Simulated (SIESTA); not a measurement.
Here is a SIESTA 5.4.2 calculation.

Contents of ZnCdSe2.fdf:

```
SystemName                      ZnCdSe2
SystemLabel                     ZnCdSe2
NumberOfSpecies                 3
NumberOfAtoms                   4
%block ChemicalSpeciesLabel
  1  48 Cd
  2  34 Se
  3  30 Zn
%endblock ChemicalSpeciesLabel

LatticeConstant                 1.0 Ang
%block LatticeVectors
     4.1504522600     0.0000000000     0.0000000000
     0.0000000000     4.1504522600     0.0000000000
     0.0000000000     0.0000000000     5.9619723100
%endblock LatticeVectors
AtomicCoordinatesFormat         Fractional
%block AtomicCoordinatesAndAtomicSpecies
     0.0000000000     0.0000000000     0.0000000000  1  Cd
     0.5000000000     0.0000000000     0.2739225900  2  Se
     0.0000000000     0.5000000000     0.7260774100  2  Se
     0.5000000000     0.5000000000     0.5000000000  3  Zn
%endblock AtomicCoordinatesAndAtomicSpecies

%block kgrid.MonkhorstPack
    7   0   0  0.0
    0   7   0  0.0
    0   0   5  0.0
%endblock kgrid.MonkhorstPack
XC.Functional                   LDA
XC.Authors                      PW92
PAO.BasisSize                   DZP
PAO.EnergyShift                 0.003 Ry
Mesh.Cutoff                     800 Ry
OccupationFunction              FD
ElectronicTemperature           0.05 eV
MaxSCFIterations                120
SCF.MustConverge                false
SCF.Mixer.Method                Pulay
SCF.Mixer.Weight                0.25
SCF.Mixer.History               8
SCF.DM.Tolerance                5.0e-05
SCF.H.Tolerance                 1.0e-03 eV
WriteForces                     true
Charge.Mulliken                 end
BandLinesScale                  ReciprocalLatticeVectors
%block BandLines
    1    0.000000   0.000000   0.000000  \Gamma
    9    0.000000   0.500000   0.000000  X
    9    0.500000   0.500000   0.000000  M
   13    0.000000   0.000000   0.000000  \Gamma
    6    0.000000   0.000000   0.500000  Z
    9    0.000000   0.500000   0.500000  R
    9    0.500000   0.500000   0.500000  A
   13    0.000000   0.000000   0.500000  Z
    1    0.000000   0.500000   0.000000  X
    6    0.000000   0.500000   0.500000  R
    1    0.500000   0.500000   0.000000  M
    6    0.500000   0.500000   0.500000  A
%endblock BandLines
%block PAO.Basis
  Cd 5
  n=4 0 2
    2.630 0.000
  n=5 0 2
    7.445 0.000
  n=4 1 2
    2.973 0.000
  n=5 1 1
    7.445
  n=4 2 2
    4.594 0.000
  Se 4
  n=4 0 2
    5.129 0.000
  n=4 1 2
    6.695 0.000
  n=3 2 2
    2.657 0.000
  n=4 2 1
    6.695
  Zn 5
  n=3 0 2
    2.281 0.000
  n=4 0 2
    6.292 0.000
  n=3 1 2
    2.537 0.000
  n=4 1 1
    6.292
  n=3 2 2
    4.164 0.000
%endblock PAO.Basis
```

Potentials or basis: PseudoDojo 0.4 standard (LDA files), DZP (energy shift 0.003 Ry; two zetas on semicore shells).

The run is started by

```sh
$ siesta ZnCdSe2.fdf > ZnCdSe2.out 2>&1
```

Q: Predict the band gap on the k mesh.

A: 0.73 eV, direct.

Q: Estimate the largest force.

A: 0.147 eV/Å.

Q: Estimate the band gap along the path.

A: 0.73 eV, direct.

Stress tensor (GPa, compression positive):
```
-2.88  0.00  0.00
 0.00 -2.88  0.00
 0.00  0.00 -3.13
```

Caveat: short orbitals over semicore shells can move pressures by several GPa; the valence orbitals were made in a potential fitted to the semicore shell under them, which widens gaps by tenths of an eV or more; the basis of atomic orbitals isn't converged, which shifts pressures, moduli and gaps. Expect the measured gap to be larger: semilocal functionals such as LDA lack the derivative discontinuity.

The LDA band structure behind this (4 atoms in its input) took 63 s (wall time) on one thread of Arm Neoverse V1. The host was shared with other jobs.
